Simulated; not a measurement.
**MoSe2 (R3m): one cell under locks on the spin (series 3)**

What does it cost to force the spins of MoSe2 (R3m) into other sizes and orders? Cell and atoms stay fixed.

Method: DFT LDA+U (U_eff = 2 eV on Mo d), plane waves, PAW.

5 further runs of the same task are left out: 5 that didn't finish.

## (1) Starting point

It takes space group R3m (No. 160, trigonal). Conventional cell: a = 3.292 Å, b = 3.292 Å, c = 19.392 Å, α = 90.00°, β = 90.00°, γ = 120.00°. Mo (site symmetry 3m) has 6 Se at 2.49 Å as nearest neighbours. Se (site symmetry 3m) has 3 Mo at 2.49 Å as nearest neighbours.

Structure file:

```
Mo Se
1.0
     1.64600   -0.95032   12.92800
    -1.64600   -0.95032   12.92800
     0.00000   -3.80128   12.92800
Mo Se
2 4
Direct
  0.66670 0.66670 0.66665
  0.66670 0.66670 0.16665
  0.25037 0.25037 0.87482
  0.41670 0.41670 0.79165
  0.25037 0.25037 0.37482
  0.41670 0.41670 0.29165
```

The runs: ferrimagnetic site moments held at first, then free; total moment held at first, then free, 2.00 μB per cell; total moment locked, 2.00 μB per cell.

An earlier series on this cell reached its lowest free state from «ferromagnetic start, free, natural orbitals of the symmetric run filled by rank», perhaps among other starts (it ended without moments).

## (2) Ferrimagnetic site moments held at first, then free

File input.yaml:

```yaml
crystal:
  lattice:
    - [1.64600053, -0.95031885, 12.92799674]
    - [-1.64600053, -0.95031885, 12.92799674]
    - [0.0, -3.8012754, 12.92799674]
  atoms:
    - { symbol: Mo, position: [0.6667, 0.6667, 0.66665], spin: 2.0 }
    - { symbol: Se, position: [0.2503666667, 0.2503666667, 0.8748166666] }
    - { symbol: Se, position: [0.4167, 0.4167, 0.79165] }
    - { symbol: Mo, position: [0.6667, 0.6667, 0.16665], spin: -0.8 }
    - { symbol: Se, position: [0.2503666667, 0.2503666667, 0.3748166666] }
    - { symbol: Se, position: [0.4167, 0.4167, 0.29165] }
basis:
  ecutwfc: 420
  ecutrho_ratio: 4
kpoints:
  mp_grid: { grid: [7, 7, 7] }
hamiltonian:
  xc: lda
  hubbard:
    sites: [{ site: 0, l: d, u_eff: 2.0 }, { site: 3, l: d, u_eff: 2.0 }]
scf:
  occupations: { method: gaussian, width: 0.05 }
  lower_state_search: "off"
  max_iter: 150
output:
  forces: true
  stress: true
  eigenvalues: true
  populations: true
  hubbard: { sites: [{ site: 0, l: d }, { site: 3, l: d }] }
magnetization:
  spin_polarized: true
  spin_locking: { lock_spins: true, n_iters: 12 }
```

The lock is temporary (n_iters 12) and is released on the way.

Started as:

```console
dft run input.yaml --threads 4 --pin off --max-ram 6144MiB --backend cpu --events-out ev --progress --plain --runs-dir out
```

Standard output (excerpt; [...] marks lines left out):

```text
Warning: output.stress: scf.convergence.dr2_threshold = 1e-7 eV (the SCF's general default) is looser than the 6e-10 eV advised for a printed stress (1e-10 eV for each atom of the cell: 6). What an SCF threshold leaves in a stress goes as its square root, and in the free energy as the [...]
Warning: RAYON_NUM_THREADS=4 ignored (pool sized by the plan → 4); use --threads N
[...]
Mo: projections on atomic orbitals take those of the free atom [Ar 3d10] 4s2 4p6 4d5 5s1, of charge +0.00 (hamiltonian.pseudopotentials.projection_atoms); the dataset's partial waves leave at most 6.0e-6 of an orbital's norm unspanned inside its sphere
Se: projections on atomic orbitals take those of the free atom [Ar] 3d10 4s2 4p4, of charge +0.00 (hamiltonian.pseudopotentials.projection_atoms); the dataset's partial waves leave at most 2.3e-6 of an orbital's norm unspanned inside its sphere
[...]
Pseudopotentials: kind: paw
Pseudopotential: Mo, paw, valence charge 14, recommended cutoff 420 eV (normal), Mo.paw
Pseudopotential: Se, paw, valence charge 16, recommended cutoff 420 eV (normal), Se.paw
Functional definition: SPW92
[...]
Crystal: 6 atoms, lattice volume = 121.334 Å³
Basis set: ecut = 420 eV, 2407 PW (Γ), FFT grids on a1−a3, a2−a3, a1+a2−a3
Bands: 57, of which v1, the nominal top of the filled ones, is band 46 counted from 1 (45 counted from 0)
Symmetry: 6 space group operations
Space group: R3m (ITA 160), of the structure as read, at distance tolerance 5.0e-5 Å
Magnetic group: BNS 160.65 (UNI 1295), of the structure as read, at distance tolerance 5.0e-5 Å
k-points: 44 of 343 (time reversal used)
[...]
Starting moments: Σ|m| = 2.8 μB on 2 of 6 sites
[...]
WARN: the starting moments were not kept: the SCF closed with an absolute magnetisation of 1.3e-5 μB, where they sum to 2.8 μB in size (2 sites). That is at most 0.1 of that sum. Measured as dr2_m measures the in/out step, that magnetisation stands 1.7e-11 eV from none, at or under the [...]
Free energy (F): -31218.091992 eV
[...]
E sigma→0 (E₀):  -31218.091992 eV
Fermi energy:    12.630264 eV
[...]
--- Forces (eV/Å), atoms counted from 1 ---
  atom   1  Mo     0.00000000     0.00000000     0.10719307
  atom   2  Se     0.00000000     0.00000000    -0.58155456
  atom   3  Se     0.00000000     0.00000000     0.47438283
  atom   4  Mo     0.00000000     0.00000000     0.10716145
  atom   5  Se     0.00000000     0.00000000    -0.58156030
  atom   6  Se     0.00000000     0.00000000     0.47438093
[...]
--- Stress (GPa, compression-positive) ---
       -1.439058       0.000000       0.000000
        0.000000      -1.439058      -0.000000
        0.000000      -0.000000       3.338362
  P = ⅓ Tr σ = 0.1534 GPa (1.534 kbar)
--- Band table (eV; the first three rows and the last of 88) ---
[...]
Occupation matrices written to <dir>
--- Löwdin populations: 6 sites ---
  site symbol       q [e]    m [muB]
     0     Mo     13.8014    -0.0000
     1     Se     16.0171     0.0000
     2     Se     16.0146     0.0000
     3     Mo     13.8014    -0.0000
     4     Se     16.0171     0.0000
     5     Se     16.0146     0.0000
  spilling = 0.003630 (of n_electrons = 92.000000)
--- Occupation matrices: 2 shells (run DFT+U table (all-electron-ortho-atomic); ε = 8.85e-4) ---
  Mo0 d_4D: site group C3v (3m)
  Mo0 d_4D up     Tr n = 2.6643  λ = 0.494 0.494 0.542 0.542 0.592  [2× xz 0.50 E(1.00) | 2× x2-y2 0.50 E(1.00) | z2 1.00 A1(1.00)]
  Mo0 d_4D dn     Tr n = 2.6643  λ = 0.494 0.494 0.542 0.542 0.592  [2× xz 0.50 E(1.00) | 2× x2-y2 0.50 E(1.00) | z2 1.00 A1(1.00)]
  Mo3 d_4D: site group C3v (3m)
  Mo3 d_4D up     Tr n = 2.6643  λ = 0.494 0.494 0.542 0.542 0.592  [2× xz 0.50 E(1.00) | 2× x2-y2 0.50 E(1.00) | z2 1.00 A1(1.00)]
  Mo3 d_4D dn     Tr n = 2.6643  λ = 0.494 0.494 0.542 0.542 0.592  [2× xz 0.50 E(1.00) | 2× x2-y2 0.50 E(1.00) | z2 1.00 A1(1.00)]
  Tr n, λ and their labels are of the run-group-symmetrised matrices; stabiliser: 24 of 24 elements of G0×{1,Θ} (closed), max defect 6.0e-6 at τ = 1.9e-4
```

It took 89 s on 4 threads of Arm Neoverse N1, shared host; peak memory 0.84 GiB.

End state: a gap on the mesh of 1.01 eV, pressure 0.2 GPa, no moment over 0.05 μB in any sphere, largest force component 0.58 eV/Å, 6 symmetry operations imposed.

How the shells are filled (orbitals counted by the eigenvalues of the occupation matrices):

| shell | channel | electrons | over 0.8 | 0.2 to 0.8 | under 0.2 |
| --- | --- | --- | --- | --- | --- |
| Mo 4d (atom 1) | up | 2.66 | 0 | 5 | 0 |
| Mo 4d (atom 1) | down | 2.66 | 0 | 5 | 0 |

## (3) Total moment held at first, then free, 2.00 μB per cell

input.yaml: that of step 2 with these lines changed.

```diff
@@ -6,6 +6,6 @@
   atoms:
-    - { symbol: Mo, position: [0.6667, 0.6667, 0.66665], spin: 2.0 }
+    - { symbol: Mo, position: [0.6667, 0.6667, 0.66665], spin: 1.0 }
     - { symbol: Se, position: [0.2503666667, 0.2503666667, 0.8748166666] }
     - { symbol: Se, position: [0.4167, 0.4167, 0.79165] }
-    - { symbol: Mo, position: [0.6667, 0.6667, 0.16665], spin: -0.8 }
+    - { symbol: Mo, position: [0.6667, 0.6667, 0.16665], spin: 1.0 }
     - { symbol: Se, position: [0.2503666667, 0.2503666667, 0.3748166666] }
@@ -33,2 +33,3 @@
   spin_polarized: true
-  spin_locking: { lock_spins: true, n_iters: 12 }
+  initial_magnetization: 2.0
+  spin_locking: { lock_magnetization: soft, n_iters: 6 }
```

The lock is temporary (n_iters 6) and is released on the way.

Started as:

```console
dft run input.yaml --threads 4 --pin off --max-ram 6144MiB --backend cpu --events-out ev --progress --plain --runs-dir out
```

Standard output (excerpt; [...] marks lines left out):

```text
Warning: output.stress: scf.convergence.dr2_threshold = 1e-7 eV (the SCF's general default) is looser than the 6e-10 eV advised for a printed stress (1e-10 eV for each atom of the cell: 6). What an SCF threshold leaves in a stress goes as its square root, and in the free energy as the [...]
Warning: RAYON_NUM_THREADS=4 ignored (pool sized by the plan → 4); use --threads N
[...]
Mo: projections on atomic orbitals take those of the free atom [Ar 3d10] 4s2 4p6 4d5 5s1, of charge +0.00 (hamiltonian.pseudopotentials.projection_atoms); the dataset's partial waves leave at most 6.0e-6 of an orbital's norm unspanned inside its sphere
Se: projections on atomic orbitals take those of the free atom [Ar] 3d10 4s2 4p4, of charge +0.00 (hamiltonian.pseudopotentials.projection_atoms); the dataset's partial waves leave at most 2.3e-6 of an orbital's norm unspanned inside its sphere
[...]
[... 4 set-up lines as earlier in the session ...]
[...]
Crystal: 6 atoms, lattice volume = 121.334 Å³
[...]
WARN: the starting moments were not kept: the SCF closed with an absolute magnetisation of 9.3e-6 μB, where they sum to 2 μB in size (2 sites). That is at most 0.1 of that sum. Measured as dr2_m measures the in/out step, that magnetisation stands 1.1e-11 eV from none, at or under the [...]
        0.000000      -1.439010      -0.000000
        0.000000      -0.000000       3.338991
  P = ⅓ Tr σ = 0.1537 GPa (1.537 kbar)
--- Band table (eV; the first three rows and the last of 88) ---
[...]
Occupation matrices written to <dir>
--- Löwdin populations: 6 sites ---
  site symbol       q [e]    m [muB]
     0     Mo     13.8014    -0.0000
     1     Se     16.0171     0.0000
     2     Se     16.0146     0.0000
     3     Mo     13.8014    -0.0000
     4     Se     16.0171     0.0000
     5     Se     16.0146     0.0000
  spilling = 0.003630 (of n_electrons = 92.000000)
--- Occupation matrices: 2 shells (run DFT+U table (all-electron-ortho-atomic); ε = 6.98e-4) ---
  Mo0 d_4D: site group C3v (3m)
  Mo0 d_4D up     Tr n = 2.6643  λ = 0.494 0.494 0.542 0.542 0.592  [2× xz 0.50 E(1.00) | 2× x2-y2 0.50 E(1.00) | z2 1.00 A1(1.00)]
  Mo0 d_4D dn     Tr n = 2.6643  λ = 0.494 0.494 0.542 0.542 0.592  [2× xz 0.50 E(1.00) | 2× x2-y2 0.50 E(1.00) | z2 1.00 A1(1.00)]
  Mo3 d_4D: site group C3v (3m)
  Mo3 d_4D up     Tr n = 2.6643  λ = 0.494 0.494 0.542 0.542 0.592  [2× xz 0.50 E(1.00) | 2× x2-y2 0.50 E(1.00) | z2 1.00 A1(1.00)]
  Mo3 d_4D dn     Tr n = 2.6643  λ = 0.494 0.494 0.542 0.542 0.592  [2× xz 0.50 E(1.00) | 2× x2-y2 0.50 E(1.00) | z2 1.00 A1(1.00)]
  Tr n, λ and their labels are of the run-group-symmetrised matrices; stabiliser: 24 of 24 elements of G0×{1,Θ} (closed), max defect 5.0e-6 at τ = 1.5e-4
```

Wall time 60 s (4 threads of Arm Neoverse N1, shared host); peak memory 0.83 GiB.

Result: a gap on the mesh of 1.01 eV, pressure 0.2 GPa, no moment over 0.05 μB in any sphere, largest force component 0.58 eV/Å, 12 symmetry operations imposed.

How the shells are filled (orbitals counted by the eigenvalues of the occupation matrices):

| shell | channel | electrons | over 0.8 | 0.2 to 0.8 | under 0.2 |
| --- | --- | --- | --- | --- | --- |
| Mo 4d (atom 1) | up | 2.66 | 0 | 5 | 0 |
| Mo 4d (atom 1) | down | 2.66 | 0 | 5 | 0 |

## (4) Total moment locked, 2.00 μB per cell

input.yaml: that of step 3 with these lines changed.

```diff
@@ -34,2 +34,2 @@
   initial_magnetization: 2.0
-  spin_locking: { lock_magnetization: soft, n_iters: 6 }
+  spin_locking: { lock_magnetization: hard }
```

The lock stays on to the end, so the result is a constrained state.

Started as:

```console
dft run input.yaml --threads 4 --pin off --max-ram 6144MiB --backend cpu --events-out ev --progress --plain --runs-dir out
```

Standard output (excerpt; [...] marks lines left out):

```text
Warning: output.stress: scf.convergence.dr2_threshold = 1e-7 eV (the SCF's general default) is looser than the 6e-10 eV advised for a printed stress (1e-10 eV for each atom of the cell: 6). What an SCF threshold leaves in a stress goes as its square root, and in the free energy as the [...]
Warning: RAYON_NUM_THREADS=4 ignored (pool sized by the plan → 4); use --threads N
[...]
Mo: projections on atomic orbitals take those of the free atom [Ar 3d10] 4s2 4p6 4d5 5s1, of charge +0.00 (hamiltonian.pseudopotentials.projection_atoms); the dataset's partial waves leave at most 6.0e-6 of an orbital's norm unspanned inside its sphere
Se: projections on atomic orbitals take those of the free atom [Ar] 3d10 4s2 4p4, of charge +0.00 (hamiltonian.pseudopotentials.projection_atoms); the dataset's partial waves leave at most 2.3e-6 of an orbital's norm unspanned inside its sphere
[...]
[... 2 set-up lines as earlier in the session ...]
[...]
--- Band table (eV; the first three rows and the last of 88) ---
[...]
Occupation matrices written to <dir>
--- Löwdin populations: 6 sites ---
  site symbol       q [e]    m [muB]
     0     Mo     13.7655     0.9330
     1     Se     16.0322     0.0278
     2     Se     16.0312     0.0261
     3     Mo     13.7655     0.9330
     4     Se     16.0322     0.0278
     5     Se     16.0312     0.0261
  spilling = 0.003720 (of n_electrons = 92.000000)
--- Occupation matrices: 2 shells (run DFT+U table (all-electron-ortho-atomic); ε = 1.99e-3) ---
  Mo0 d_4D: site group C3v (3m)
  Mo0 d_4D up     Tr n = 3.1023  λ = 0.507 0.507 0.641 0.641 0.806  [2× xz 0.50 E(1.00) | 2× x2-y2 0.50 E(1.00) | z2 1.00 A1(1.00)]
  Mo0 d_4D dn     Tr n = 2.1832  λ = 0.400 0.418 0.418 0.474 0.474  [z2 1.00 A1(1.00) | 2× x2-y2 0.50 E(1.00) | 2× xz 0.50 E(1.00)]
  Mo3 d_4D: site group C3v (3m)
  Mo3 d_4D up     Tr n = 3.1023  λ = 0.507 0.507 0.641 0.641 0.806  [2× xz 0.50 E(1.00) | 2× x2-y2 0.50 E(1.00) | z2 1.00 A1(1.00)]
  Mo3 d_4D dn     Tr n = 2.1832  λ = 0.400 0.418 0.418 0.474 0.474  [z2 1.00 A1(1.00) | 2× x2-y2 0.50 E(1.00) | 2× xz 0.50 E(1.00)]
  Tr n, λ and their labels are of the run-group-symmetrised matrices; stabiliser: 12 of 24 elements of G0×{1,Θ} (closed), max defect 7.2e-16 at τ = 4.2e-4
```

It took 43 s on 4 threads of Arm Neoverse N1, shared host; peak memory 0.83 GiB.

It ends with no gap, pressure 3.8 GPa, moments in spheres Mo 0.70 μB, largest force component 0.76 eV/Å, 12 symmetry operations imposed.

How the shells are filled (orbitals counted by the eigenvalues of the occupation matrices):

| shell | channel | electrons | over 0.8 | 0.2 to 0.8 | under 0.2 |
| --- | --- | --- | --- | --- | --- |
| Mo 4d (atom 1) | up | 3.10 | 1 | 4 | 0 |
| Mo 4d (atom 1) | down | 2.18 | 0 | 5 | 0 |

## (5) Results

Energies count from the lowest free state and have the smearing extrapolated to zero.

| start | energy (meV/atom) | gap (eV) | pressure (GPa) | largest moment (μB) | SCF cycles | time |
| --- | --- | --- | --- | --- | --- | --- |
| ferromagnetic start, free, natural orbitals of the symmetric run filled by rank (earlier series) | 0.0 | 1.01 | 0.2 | 0.00 | 23 | 3.9 min |
| total moment held at first, then free, 2.00 μB per cell | 0.0 | 1.01 | 0.2 | 0.00 | 20 | 60 s |
| ferrimagnetic site moments held at first, then free | 0.0 | 1.01 | 0.2 | 0.00 | 35 | 89 s |
| total moment locked, 2.00 μB per cell [held] | 263.1 | metal | 3.8 | 0.70 | 12 | 43 s |

The 3 free runs end within about 1 meV/atom of each other. The cheapest of the held states, «total moment locked, 2.00 μB per cell», lies +263 meV/atom from the lowest free state; part of that can come from another filling of the orbitals. The lowest state found need not be the ground state, and the geometry wasn't relaxed for any of them.
